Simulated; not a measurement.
## Varying the input for Ba

The reference input for the program (plane-wave DFT with PAW):

```yaml
crystal:
  lattice:
    - [4.3116136979, 0.0, 0.0]
    - [-2.155806849, 3.7339669937, 0.0]
    - [0.0, 0.0, 3.9134133]
  atoms:
    - { symbol: Ba, position: [0.0, 0.0, 0.0] }
basis:
  ecutwfc: 420
kpoints:
  mp_grid: { grid: [6, 6, 4] }
hamiltonian:
  xc: pbe
scf:
  occupations: { method: gaussian, width: 0.1 }
output:
  forces: true
  stress: true
  eigenvalues: true
```

Command:

```bash
dft run input.yaml --threads 1 --pin off --max-ram 1331MiB --backend cpu --events-out ev --progress --plain --runs-dir out
```

The run converges in 6 SCF iterations on 21 irreducible k-points: pressure 0.03 GPa, no gap.

Settings here are deliberately varied, not converged. Each trial's input is given as a difference from the reference's; energies are extrapolated to zero smearing where there is one, and pressure is positive in compression.

Trial 1:

```diff
 basis:
-  ecutwfc: 420
+  ecutwfc: 500
 kpoints:
-  mp_grid: { grid: [6, 6, 4] }
+  mp_grid: { grid: [3, 3, 1], shift: [0.5, 0.5, 0.5] }
 hamiltonian:
-  xc: pbe
+  xc: r2scan
 scf:
+  max_iter: 80
+  convergence: { dr2_threshold: "1e-9 eV" }
```

The run converges in 8 SCF iterations on 4 irreducible k-points: pressure -6.99 GPa. It warns that the SCF threshold is loose for the stress; that the mesh lowers the symmetry.

Trial 2:

```diff
 scf:
-  occupations: { method: gaussian, width: 0.1 }
+  occupations: { method: fermi_dirac, width: room }
+  mixing: { beta: 0.043, ndim: 2, preconditioner: local_kerker }
+  max_iter: 93
```

The program refuses the input:

```text
Error: YAML parse error: error: line 15 column 46: expected `<number> [<unit>]`, got `room`
```

Next try, with these keys changed back:

```diff
 scf:
-  occupations: { method: fermi_dirac, width: room }
+  occupations: { method: gaussian, width: 0.1 }
```

The run converges in 7 SCF iterations on 21 irreducible k-points: the reference's energy to 0.01 meV per atom, pressure 0.03 GPa, no gap.

Trial 3 (the one atom moved, which only shifts the crystal as a whole):

```diff
 crystal:
   atoms:
-    - { symbol: Ba, position: [0.0, 0.0, 0.0] }
+    - { symbol: Ba, position: [0.0060313806, 0.0079456084, -0.0044340668] }
 basis:
-  ecutwfc: 420
+  ecutwfc: "14 Ha"
```

The run converges in 6 SCF iterations on 21 irreducible k-points: energy 0.11 meV per atom above the reference, pressure 0.03 GPa, no gap. It warns that the cutoff lies under the recommended one, 420 eV for these potentials.

Trial 4:

```diff
 basis:
+  ecutrho_ratio: 3
 hamiltonian:
-  xc: pbe
+  xc: pbesol
 scf:
-  occupations: { method: gaussian, width: 0.1 }
+  occupations: { method: methfessel_paxton, width: 0.22 }
+  n_extra_bands: 0
+  max_iter: 60
```

The program refuses the input:

```text
Error: inconsistent input (scf.n_extra_bands, scf.occupations.method): n_bands = 5 leaves no empty band above the 5 bands per channel that the deck's 10 electrons occupy, and the occupations search for the Fermi level (a smearing at a finite width, or tetrahedra): a level found among occupied bands alone can fill a metal as an insulator …
```

Next try, with these keys changed back:

```diff
 scf:
-  n_extra_bands: 0
```

The run converges in 5 SCF iterations on 21 irreducible k-points: pressure -0.67 GPa, no gap. It warns that the density cutoff lies under the recommended one.

Trial 5:

```diff
 kpoints:
-  mp_grid: { grid: [6, 6, 4] }
+  mp_grid: { grid: [3, 3, 2] }
 scf:
+  n_extra_bands: 8
+  convergence: { dr2_threshold: "1e-9 eV" }
 output:
+  dos: { projected: true }
+  populations: true
```

The run converges in 8 SCF iterations on 6 irreducible k-points: energy 112 meV per atom below the reference, pressure -2.34 GPa, no gap. It warns that the SCF threshold is loose for the stress.

Trial 6:

```diff
 hamiltonian:
+  dispersion: d3bj
 scf:
+  lower_state_search: "off"
```

The run converges in 6 SCF iterations on 21 irreducible k-points: pressure -0.48 GPa, no gap.

Wall time of the runs, where recorded: PBE+D3(BJ) single point, 3.2 s; PBE single point (4 runs), 3.9 to 5 s each; PBEsol single point, 5.6 s; r2SCAN single point, 6.2 s. They ran on one thread (processor not recorded). Each time covers all that its run computed. The program was a development build.
